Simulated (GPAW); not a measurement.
A run of GPAW 26.7.0 is set up as follows.

Contents of run.py:

```python
from ase.filters import FrechetCellFilter
from ase.io import read, write
from ase.optimize import BFGS
from ase.units import GPa
from gpaw import GPAW, PW

atoms = read('POSCAR')

calc = GPAW(mode=PW(800),
            xc='PBE',
            kpts={'size': (7, 7, 3), 'gamma': True},
            occupations={'name': 'fermi-dirac', 'width': 0.05},
            nbands=24,
            convergence={'density': 1e-05, 'forces': 0.0001},
            maxiter=150,
            txt='gpaw.txt')
atoms.calc = calc
opt = BFGS(FrechetCellFilter(atoms, scalar_pressure=5 * GPa), trajectory='relax.traj', logfile='-')
done = opt.run(fmax=0.02, steps=60)
calc.write('gs.gpw')
write('result.traj', atoms)
print('Converged:', done)
print('Cell:', atoms.cell.cellpar().round(4))
print('Volume:', round(atoms.get_volume(), 4))
print(atoms.get_scaled_positions().round(5))
```

The input POSCAR:

```
Al2O3
1.0
    3.0174825440      0.0000000000      0.0000000000
   -1.5087412720      2.6132165386      0.0000000000
    0.0000000000      0.0000000000      7.5746360022
Al O
2 3
Direct
    0.0000000000      0.0000000000      0.7220490000
    0.0000000000      0.0000000000      0.2779510000
    0.0000000000      0.0000000000      0.5000000000
    0.6666666667      0.3333333333      0.8005460000
    0.3333333333      0.6666666667      0.1994540000
```

Potentials or basis: GPAW PAW data sets (gpaw-data 1.2.1), pw.

Command:

```bash
$ OMP_NUM_THREADS=1 python run.py
```

Problem. What does it give for the relaxed volume?

Solution. 11.20 Å³/atom.

Problem. Predict the relaxed cell.

Solution. a = 2.991 Å, b = 2.991 Å, c = 7.232 Å, α = 90.00°, β = 90.00°, γ = 120.00°.

Problem. What does it give for the band gap on the k mesh?

Solution. 2.42 eV, direct.

Final structure:
```
Al O
1.0
     2.99081    0.00000    0.00000
    -1.49541    2.59012    0.00000
     0.00000    0.00000    7.23220
Al O
2 3
Direct
  0.00000 0.00000 0.73216
  0.00000 0.00000 0.26784
  0.00000 0.00000 0.50000
  0.66667 0.33333 0.81524
  0.33333 0.66667 0.18476
```

Caveat: the real-space grid changes only in steps as the cell moves. As with any semilocal functional, this PBE gap is likely too small.

The PBE cell relaxation behind this (5 atoms in its input) needed 5.2 min on one thread of Arm Neoverse V1. The host was shared with other jobs, which can slow a run.
